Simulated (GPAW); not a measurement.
SrO:

```
Sr O
1.0
     0.00000    2.56630    2.56630
     2.56630    0.00000    2.56630
     2.56630    2.56630    0.00000
Sr O
1 1
Direct
  0.50000 0.50000 0.50000
  0.00000 0.00000 0.00000
```

| Quantity | Value |
| --- | --- |
| Program | GPAW 26.7.0 |
| Task | relaxation of cell and atoms |
| Functional | RPBE |
| Potentials or basis | the program's PAW data sets (release 1.2.1) made for this functional |
| Cutoff | 800 eV |
| Basis | pw |
| k mesh | 9 × 9 × 9 |
| Occupations | fermi-dirac, width 0.05 eV |
| Spin | no spin polarisation |

At the start: pressure 6.9 GPa; volume 16.90 Å³/atom.

Question: Where does the relaxation end?

Answer: Over 4 steps the energy falls by 27.7 meV/atom and the volume is 18.25 Å³/atom (+8.0 %); space group Fm-3m (No. 225, to 0.05 Å).

Step by step:
| step | energy change (eV) | largest force (eV/Å) | pressure (GPa) | volume (Å³) |
| --- | --- | --- | --- | --- |
| 1 | 0.0000 | 0.0000 | 6.90 | 33.80 |
| 2 | -0.0204 | 0.0000 | 5.31 | 34.33 |
| 3 | -0.0551 | 0.0000 | 0.42 | 36.31 |
| 4 | -0.0554 | 0.0000 | 0.03 | 36.49 |

Final structure:
```xyz
2
Lattice="0.0000 2.6326 2.6326 2.6326 0.0000 2.6326 2.6326 2.6326 0.0000" Properties=species:S:1:pos:R:3 pbc="T T T"
Sr    2.6326    2.6326    2.6326
O     0.0000    0.0000    0.0000
```

Caveat: the real-space grid changes only in steps as the cell moves.

Run time: the RPBE cell relaxation behind this (2 atoms in its input) took 53 s of wall time on one thread of Arm Neoverse V2. The host was shared with other jobs.
